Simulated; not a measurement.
# One run on MnAu (P4/mmm): U = 2 eV on Mn d

Method: DFT, PBE+U, all-electron LAPW, scalar-relativistic.

Command: `dft run input.yaml --threads 1 --pin off --max-ram 3072MiB --backend cpu --events-out ev --progress --plain --runs-dir out`

```yaml
crystal:
  lattice:
    - [3.188725, 0.0, 0.0]
    - [0.0, 3.188725, 0.0]
    - [0.0, 0.0, 3.309863]
  atoms:
    - { symbol: Mn, position: [0.5, 0.5, 0.5], spin: 4.0 }
    - { symbol: Au, position: [0.0, 0.0, 0.0] }
magnetization:
  spin_polarized: true
kpoints:
  mp_grid: { grid: [10, 10, 10] }
scf:
  occupations: { method: fermi_dirac, width: 0.03 }
hamiltonian:
  xc: pbe
  pseudopotentials: { kind: all_electron, lapw: { basis_error: 0.001 } }
  hubbard: { sites: [{ species: Mn, l: d, u_eff: 2 }] }
output:
  forces: true
  stress: true
  eigenvalues: true
  hubbard: { sites: [{ species: Mn, l: d }, { species: Au, l: d }] }
  populations: true
```

The program prints:

```
Mn: projections on atomic orbitals take those of the free atom 1s2 2s2 2p6 3s2 3p6 3d5 4s2, of charge +0.00 (hamiltonian.pseudopotentials.projection_atoms)
Au: projections on atomic orbitals take those of the free atom 1s2 2s2 2p6 3s2 3p6 3d10 4s2 4p6 4d10 4f14 5s2 5p6 5d10 6s1, of charge +0.00 (hamiltonian.pseudopotentials.projection_atoms)
LAPW: plane waves up to 8.067 Å⁻¹, error target 1.0e-3 eV per atom; small_component_spin mean_spin; Mn in spheres of 1.355 Å, 15 of its electrons in bands, Dirac shells []; Au in spheres of 1.442 Å, 43 of its electrons in bands, Dirac shells [] (how accurate: hamiltonian.pseudopotentials.lapw.basis_error, Limitations)
Engine: dft
Pseudopotentials: kind: all_electron
Pseudopotential: Mn, LAPW, valence charge 15, lapw/all_electron/scalar/gaussian/Mn, Koelling and Harmon's equation, gaussian nucleus
Pseudopotential: Au, LAPW, valence charge 43, lapw/all_electron/scalar/gaussian/Au, Koelling and Harmon's equation, gaussian nucleus
Functional definition: PBE
  parameter kappa = 0.804
  parameter beta = 0.06672455060314922
  exchange = pbe_x(kappa = kappa, mu = beta*pi^2/3)
  correlation = pbe_c(beta = beta)
Crystal: 2 atoms, lattice volume = 33.655 Å³
Basis set: ecut = 247.95868561930604 eV, 289 PW (Γ), exchange–correlation at level 2
Bands: 38, of which v1, the nominal top of the filled ones, is band 29 counted from 1 (28 counted from 0)
Symmetry: 16 space group operations
Space group: P4/mmm (ITA 123), of the structure as read, at distance tolerance 3.2e-5 Å
Magnetic group: BNS 123.339 (UNI 999), of the structure as read, at distance tolerance 3.2e-5 Å
k-points: 126 of 1000
Non-local potential: Mn, projectors of the file, none
Non-local potential: Au, projectors of the file, none
Initial density: superposition of atomic densities (chi_scale 0.1, normalization cell, long waves kept (reshape's long-wave potential 0.00 eV rms))
Starting moments: Σ|m| = 4 μB on 1 of 2 sites
Initial wavefunctions: plane waves of lowest kinetic energy (no species holds an atomic orbital)
Functional: x = pbe(κ = 0.804, μ = 0.2195149727645171), c = pbe(β = 0.06672455060314922)
iter 1 solved again at ethr=2.62e-3 eV; its pass at ethr=1.00e-1 eV (dr2=1.52e0 eV) is discarded
SCF iter   1: F=—  HF=-548753.345800 eV  |F-HF|=—  |Δ(HF+E_count)|=         —  Δρ=2.62e-2 (↑2.59e-2 ↓2.62e-2)  dr2=1.52e0  dr2_m=9.35e-3  M=4.147 μB ∫|m|=4.212 μB  β_m=1.00  ethr=2.62e-3  ⟨swp⟩=2.0  Hψ=60731  notcnv=0
preconditioner: auto → Kerker (q_TF=auto, 2.987 Å⁻¹)  [metal: Δε(μ)=0.013 eV  Ē_g=11.453 eV  σ=0.030 eV  W_gap=0.11  n_scr=18 (ndim 8)  ℏωp=27.2 eV  f_vac=0.000  D(μ)=1.56/eV (n_scr^D=18)]
spin=Collinear: Kerker preconditioning applied to the charge; magnetization (m = ρ↑ − ρ↓) channel mixes plain (no charge-response kernel on spin).
iter 2 solved again at ethr=1.31e-4 eV; its pass at ethr=2.62e-3 eV (dr2=7.59e-2 eV) is discarded
SCF iter   2: F=—  HF=-548752.488847 eV  |F-HF|=—  |Δ(HF+E_count)|=   8.57e-1  Δρ=1.38e-2 (↑5.88e-3 ↓1.38e-2)  dr2=7.59e-2  dr2_m=1.89e-2  M=4.374 μB ∫|m|=4.509 μB  β_m=1.00  ethr=1.31e-4  ⟨swp⟩=2.0  Hψ=48376  notcnv=0
SCF iter   3: F=—  HF=-548752.377114 eV  |F-HF|=—  |Δ(HF+E_count)|=   1.12e-1  Δρ=4.77e-3 (↑3.81e-3 ↓4.77e-3)  dr2=1.65e-2  dr2_m=5.49e-4  M=4.397 μB ∫|m|=4.558 μB  β_m=1.00  ethr=1.31e-4  ⟨swp⟩=2.1  Hψ=28701  notcnv=0
SCF iter   4: F=—  HF=-548752.379881 eV  |F-HF|=—  |Δ(HF+E_count)|=         —  Δρ=2.88e-3 (↑2.69e-3 ↓2.88e-3)  dr2=8.94e-3  dr2_m=2.05e-5  M=4.396 μB ∫|m|=4.564 μB  β_m=0.30  ethr=2.84e-5  ⟨swp⟩=2.0  Hψ=26629  notcnv=0
Mixer restart at iter 4: flushing history
the basis was enlarged: its passes take 501.6 KiB over the memory plan, 2 of 2 planned eigensolver slots
spin-set hold released at iteration 4 (site moments contracting): the magnetisation degrees of freedom join the quasi-Newton model from the next iteration; the mixer history was flushed
SCF iter   5: F=—  HF=-548752.383152 eV  |F-HF|=—  |Δ(HF+E_count)|=   3.27e-3  Δρ=2.37e-3 (↑2.18e-3 ↓2.37e-3)  dr2=5.89e-3  dr2_m=2.02e-5  M=4.399 μB ∫|m|=4.568 μB  β_m=0.65  ethr=1.54e-5  ⟨swp⟩=2.0  Hψ=26200  notcnv=0
SCF iter   6: F=—  HF=-548752.391274 eV  |F-HF|=—  |Δ(HF+E_count)|=   8.12e-3  Δρ=1.45e-3 (↑1.30e-3 ↓1.45e-3)  dr2=4.05e-3  dr2_m=9.09e-6  M=4.395 μB ∫|m|=4.565 μB  β_m=0.49  ethr=1.01e-5  ⟨swp⟩=2.0  Hψ=26669  notcnv=0
SCF iter   7: F=—  HF=-548752.387654 eV  |F-HF|=—  |Δ(HF+E_count)|=   3.62e-3  Δρ=6.26e-4 (↑6.09e-4 ↓6.26e-4)  dr2=5.67e-4  dr2_m=1.22e-6  M=4.403 μB ∫|m|=4.572 μB  β_m=0.74  ethr=6.99e-6  ⟨swp⟩=2.0  Hψ=26125  notcnv=0
SCF iter   8: F=—  HF=-548752.387901 eV  |F-HF|=—  |Δ(HF+E_count)|=   2.47e-4  Δρ=2.66e-4 (↑2.49e-4 ↓2.66e-4)  dr2=1.30e-4  dr2_m=2.95e-7  M=4.402 μB ∫|m|=4.572 μB  β_m=0.67  ethr=9.78e-7  ⟨swp⟩=2.1  Hψ=26862  notcnv=0
SCF iter   9: F=—  HF=-548752.387841 eV  |F-HF|=—  |Δ(HF+E_count)|=   6.04e-5  Δρ=1.24e-4 (↑1.22e-4 ↓1.24e-4)  dr2=2.70e-5  dr2_m=5.20e-8  M=4.403 μB ∫|m|=4.572 μB  β_m=0.64  ethr=2.24e-7  ⟨swp⟩=2.0  Hψ=26821  notcnv=0
SCF iter  10: F=—  HF=-548752.387836 eV  |F-HF|=—  |Δ(HF+E_count)|=   4.33e-6  Δρ=5.58e-5 (↑4.63e-5 ↓5.58e-5)  dr2=4.99e-6  dr2_m=5.21e-8  M=4.403 μB ∫|m|=4.572 μB  β_m=0.74  ethr=4.65e-8  ⟨swp⟩=2.0  Hψ=26821  notcnv=0
SCF iter  11: F=—  HF=-548752.387836 eV  |F-HF|=—  |Δ(HF+E_count)|=   6.59e-7  Δρ=1.80e-5 (↑1.77e-5 ↓1.80e-5)  dr2=6.36e-7  dr2_m=5.37e-10  M=4.403 μB ∫|m|=4.572 μB  β_m=0.77  ethr=8.60e-9  ⟨swp⟩=2.0  Hψ=26821  notcnv=0
SCF iter  12: F=—  HF=-548752.387836 eV  |F-HF|=—  |Δ(HF+E_count)|=   2.32e-8  Δρ=1.05e-5 (↑1.05e-5 ↓9.70e-6)  dr2=2.31e-7  dr2_m=6.67e-10  M=4.403 μB ∫|m|=4.572 μB  β_m=0.88  ethr=1.10e-9  ⟨swp⟩=2.2  Hψ=26878  notcnv=0
SCF iter  13: F=-548752.387836 eV  HF=-548752.387836 eV  |F-HF|=8.87e-8  |Δ(HF+E_count)|=   4.63e-8  Δρ=3.72e-6 (↑3.41e-6 ↓3.72e-6)  dr2=3.76e-8  dr2_m=2.21e-11  M=4.403 μB ∫|m|=4.572 μB  ethr=3.99e-10  ⟨swp⟩=2.5  Hψ=27116  notcnv=0
SCF 1 converged in 13 iterations: F = -548752.387836 eV  dr2 = 3.76e-8
SCF converged after 13 iterations
Magnetization: 4.4028 μB (31.2014 up, 26.7986 down)
Absolute magnetization: 4.5724 μB (∫|ρ↑−ρ↓|)
Spin contamination: 0.1564 ħ² per cell (⟨S²⟩ above its minimum at these occupations)
Per-site moments (μB) at R_I (Å): [(4.294189847787967, 1.3546156476177584), (0.05428655423240514, 1.4423079479364151)]
Free energy (F): -548752.387836 eV
Harris-Foulkes:  -548752.387836 eV  (|F-HF|=8.87e-8)
Internal energy: -548752.384485 eV  (E = F + TS)
E sigma→0 (E₀):  -548752.386160 eV
Entropy (-TS):   -0.003351 eV (-1.675 meV/atom)
Fermi energy:    19.716033 eV
--- Per-component energies (eV) ---
  E_band       = -4284.622812
  E_kinetic    = 621451.526066
  E_xc         = -11340.102268
  E_hubbard    = 0.547783  (on-site DFT+U / exact-exchange correction)
  E_vhub       = -4.372928  (the Hubbard potential's part of the band-sum identity)
  E_electrostatic = -1158864.356066  (all electrons and nuclei)
  E_smearing   = -0.003351  (= −TS)
  E_closure    = 0.000000  (closes the sum)
  E_atoms      = -548740.399600  (free atoms, spherical and without spin; not in F)
  Σ components = -548752.387836   (vs F -548752.387836, Δ=0.00e0)
  Basis errors (estimates in eV, not in F): energy 2.7e-4 per atom: plane waves 2.4e-4 (1.2e-4 summed), levels above the bands 2.2e-193, relativity 3.3e-8, radial functions 3.3e-5, core shells 1.3e-8; eigenvalues (radial functions only) 2.7e-6; not estimated: angular momenta, meshes, grids; target (lapw.basis_error) 1.0e-3; muffin-tin radii Mn 1.355 Å, Au 1.442 Å
--- Forces (eV/Å), atoms counted from 1 ---
  atom   1  Mn     0.00000000     0.00000000     0.00000000
  atom   2  Au     0.00000000     0.00000000     0.00000000
  max |Σ_I F_I| component: 7.40e-31 eV/Å
--- Stress (GPa, compression-positive) ---
        3.388579       0.000000       0.000000
        0.000000       3.388579       0.000000
        0.000000       0.000000       2.254167
  P = ⅓ Tr σ = 3.0104 GPa (30.104 kbar)
--- Band table (eV; the first three rows and the last of 252) ---
  k-point 0 ↑: bands = ["-303.6582", "-303.6582", "-303.6522", "-303.6409", "-303.6373", "-86.3706", "-62.2989", "-59.4105", "-59.3998", "-59.3982", "-59.3982", "-59.3906", "-59.3869", "-59.3869", "-37.7918", "-37.7784", "-37.7784", "-31.0270", "-31.0235", "-31.0235", "10.3215", "12.9999", "13.0176", "14.7809", "14.7809", "14.9666", "16.0811", "16.2735", "17.0465", "17.1027", "17.1027", "24.8070", …
  k-point 1 ↑: bands = ["-303.6582", "-303.6582", "-303.6522", "-303.6409", "-303.6373", "-86.3705", "-62.2988", "-59.4105", "-59.3998", "-59.3982", "-59.3982", "-59.3906", "-59.3869", "-59.3869", "-37.7937", "-37.7783", "-37.7783", "-31.0287", "-31.0234", "-31.0234", "10.4831", "13.0811", "13.0817", "14.7892", "14.7892", "15.0132", "16.0030", "16.2892", "16.9592", "16.9592", "16.9912", "23.7730", …
  k-point 2 ↑: bands = ["-303.6582", "-303.6582", "-303.6522", "-303.6409", "-303.6373", "-86.3705", "-62.2987", "-59.4105", "-59.3998", "-59.3982", "-59.3982", "-59.3906", "-59.3869", "-59.3869", "-37.7988", "-37.7779", "-37.7779", "-31.0331", "-31.0234", "-31.0234", "10.9496", "13.2686", "13.3034", "14.8210", "14.8210", "15.1492", "15.7795", "16.3327", "16.5998", "16.5998", "16.8322", "21.8267", …
  k-point 125 ↓: bands = ["-303.6466", "-303.6466", "-303.6408", "-303.6300", "-303.6266", "-86.2855", "-59.3930", "-59.3829", "-59.3813", "-59.3813", "-59.3741", "-59.3707", "-59.3707", "-57.7211", "-37.7103", "-37.7103", "-37.7092", "-26.5615", "-26.5615", "-26.5537", "13.8898", "13.9818", "13.9818", "16.5406", "16.7122", "18.8344", "18.9132", "18.9132", "22.4880", "22.5512", "22.5852", "26.2814 …
Occupation matrices written to <dir>
--- Löwdin populations: 2 sites ---
  site symbol       q [e]    m [muB]
     0     Mn     24.4877     4.4259
     1     Au     79.0151     0.0487
  spilling = 0.004781 (of n_electrons = 104.000000)
--- Occupation matrices: 2 shells (run DFT+U table (ortho-atomic); ε = 2.35e-3) ---
  Mn0 d_3D: site group D4h (4/mmm)
  Mn0 d_3D up     Tr n = 4.9243  λ = 0.978 0.978 0.980 0.994 0.995  [3× xz 0.33 (T2g 1.00) Eg(0.67) | 2× z2 0.50 (Eg 1.00) A1g(0.50)]
  Mn0 d_3D dn     Tr n = 0.5442  λ = 0.050 0.051 0.148 0.148 0.148  [2× z2 0.50 (Eg 1.00) A1g(0.50) | 3× xz 0.33 (T2g 1.00) Eg(0.67)]
  Au1 d_5D: site group D4h (4/mmm)
  Au1 d_5D up     Tr n = 4.9137  λ = 0.977 0.977 0.980 0.989 0.991  [3× xz 0.33 (T2g 1.00) Eg(0.67) | 2× z2 0.50 (Eg 1.00) A1g(0.50)]
  Au1 d_5D dn     Tr n = 4.7985  λ = 0.953 0.953 0.956 0.968 0.969  [2× xz 0.50 (T2g 1.00) Eg(1.00) | xy 1.00 (T2g 1.00) B2g(1.00) | 2× z2 0.50 (Eg 1.00) A1g(0.50)]
  Tr n, λ and their labels are of the run-group-symmetrised matrices; stabiliser: 16 of 32 elements of G0×{1,Θ} (closed), max defect 2.5e-15 at τ = 5.0e-4
```

occupations.tsv:

```
# site	symbol	l	channel	k	occupation	cluster	real_ylm_label	real_ylm_weight	cubic_label	cubic_weight	pseudocubic_irrep	site_irrep	w_site_irrep	cell_site_irrep	w_cell_site_irrep
# projection_atom_Mn: 1s2 2s2 2p6 3s2 3p6 3d5 4s2
# projection_atom_Au: 1s2 2s2 2p6 3s2 3p6 3d10 4s2 4p6 4d10 4f14 5s2 5p6 5d10 6s1
# site_irrep/w_site_irrep = the cluster's dominant irrep under the shell's site group (Mulliken, in the setting of the per-shell frame z, x; double-valued rows on a spinor block under rep=spin_orbital) and its weight, the cluster's purity; - without a site group
# cell_site_irrep/w_cell_site_irrep = the same under the site's group on the run's cell, the crystal's operations that keep its lattice, with its own per-shell comment where it differs; - as there, and where that group is no smaller or either group is refused
# basis = run DFT+U table (ortho-atomic)
# labels = run-group-symmetrised matrices
# epsilon = 0.0023502 provisional = false under_converged = false
# stabiliser = 16/32 closed max_defect = 2.47e-15 tolerance = 0.00049856
# site 0 Mn l=2_3D: orbit=0, site group D4h (4/mmm), |G|=16, z=[0.000000, 0.000000, 1.000000], x=[1.000000, 0.000000, 0.000000], rep=spin
0	Mn	2_3D	up	0	0.978056	0	xz	0.3333	xz	0.3333	T2g	Eg	0.6667	-	-
0	Mn	2_3D	up	1	0.978056	0	xz	0.3333	xz	0.3333	T2g	Eg	0.6667	-	-
0	Mn	2_3D	up	2	0.979628	0	xz	0.3333	xz	0.3333	T2g	Eg	0.6667	-	-
0	Mn	2_3D	up	3	0.993848	1	z2	0.5000	z2	0.5000	Eg	A1g	0.5000	-	-
0	Mn	2_3D	up	4	0.994752	1	z2	0.5000	z2	0.5000	Eg	A1g	0.5000	-	-
# Tr n = 4.924340
0	Mn	2_3D	dn	0	0.050298	0	z2	0.5000	z2	0.5000	Eg	A1g	0.5000	-	-
0	Mn	2_3D	dn	1	0.050511	0	z2	0.5000	z2	0.5000	Eg	A1g	0.5000	-	-
0	Mn	2_3D	dn	2	0.147536	1	xz	0.3333	xz	0.3333	T2g	Eg	0.6667	-	-
0	Mn	2_3D	dn	3	0.147536	1	xz	0.3333	xz	0.3333	T2g	Eg	0.6667	-	-
0	Mn	2_3D	dn	4	0.148292	1	xz	0.3333	xz	0.3333	T2g	Eg	0.6667	-	-
# Tr n = 0.544172
# site 1 Au l=2_5D: orbit=1, site group D4h (4/mmm), |G|=16, z=[0.000000, 0.000000, 1.000000], x=[1.000000, 0.000000, 0.000000], rep=spin
1	Au	2_5D	up	0	0.977270	0	xz	0.3333	xz	0.3333	T2g	Eg	0.6667	-	-
1	Au	2_5D	up	1	0.977270	0	xz	0.3333	xz	0.3333	T2g	Eg	0.6667	-	-
1	Au	2_5D	up	2	0.979610	0	xz	0.3333	xz	0.3333	T2g	Eg	0.6667	-	-
1	Au	2_5D	up	3	0.988792	1	z2	0.5000	z2	0.5000	Eg	A1g	0.5000	-	-
1	Au	2_5D	up	4	0.990724	1	z2	0.5000	z2	0.5000	Eg	A1g	0.5000	-	-
# Tr n = 4.913667
1	Au	2_5D	dn	0	0.953024	0	xz	0.5000	xz	0.5000	T2g	Eg	1.0000	-	-
1	Au	2_5D	dn	1	0.953024	0	xz	0.5000	xz	0.5000	T2g	Eg	1.0000	-	-
1	Au	2_5D	dn	2	0.956106	1	xy	1.0000	xy	1.0000	T2g	B2g	1.0000	-	-
1	Au	2_5D	dn	3	0.967557	2	z2	0.5000	z2	0.5000	Eg	A1g	0.5000	-	-
1	Au	2_5D	dn	4	0.968785	2	z2	0.5000	z2	0.5000	Eg	A1g	0.5000	-	-
# Tr n = 4.798497
```

populations.tsv:

```
# site	symbol	l	j	q_up	q_dn
# orbitals = lowdin
# n_electrons = 104.000000
# spilling = 0.004781
# projection_atom_Mn: 1s2 2s2 2p6 3s2 3p6 3d5 4s2
# projection_atom_Au: 1s2 2s2 2p6 3s2 3p6 3d10 4s2 4p6 4d10 4f14 5s2 5p6 5d10 6s1
0	Mn	0_1S	-	0.999998	0.999998
0	Mn	0_2S	-	0.999865	0.999880
0	Mn	0_3S	-	0.996424	0.996938
0	Mn	0_4S	-	0.536432	0.490398
0	Mn	1_2P	-	2.999997	2.999997
0	Mn	1_3P	-	2.999742	2.999532
0	Mn	2_3D	-	4.924340	0.544172
1	Au	0_1S	-	1.000000	1.000000
1	Au	0_2S	-	0.999997	0.999997
1	Au	0_3S	-	0.999967	0.999962
1	Au	0_4S	-	0.999680	0.999627
1	Au	0_5S	-	0.995539	0.994798
1	Au	0_6S	-	0.623950	0.692158
1	Au	1_2P	-	3.000000	3.000000
1	Au	1_3P	-	3.000000	3.000000
1	Au	1_4P	-	2.999992	2.999984
1	Au	1_5P	-	2.999137	2.998170
1	Au	2_3D	-	5.000000	5.000000
1	Au	2_4D	-	4.999998	4.999997
1	Au	2_5D	-	4.913667	4.798497
1	Au	3_4F	-	6.999998	6.999995
```

Site moments (μB): Mn1 4.29, Au2 0.05. Cell moment 4.40 μB.

The magnetic group in the log treats spin as a scalar label, without spin–orbit coupling.

Spin–orbit coupling is left out although heavy atoms are present. The magnetic state is the one that this cell and start allow. It needn't be the compound's measured order, which may need a larger cell or be absent.

It took 2.2 min on 1 thread of Arm Neoverse V1 (shared host), peak memory 0.92 GiB.
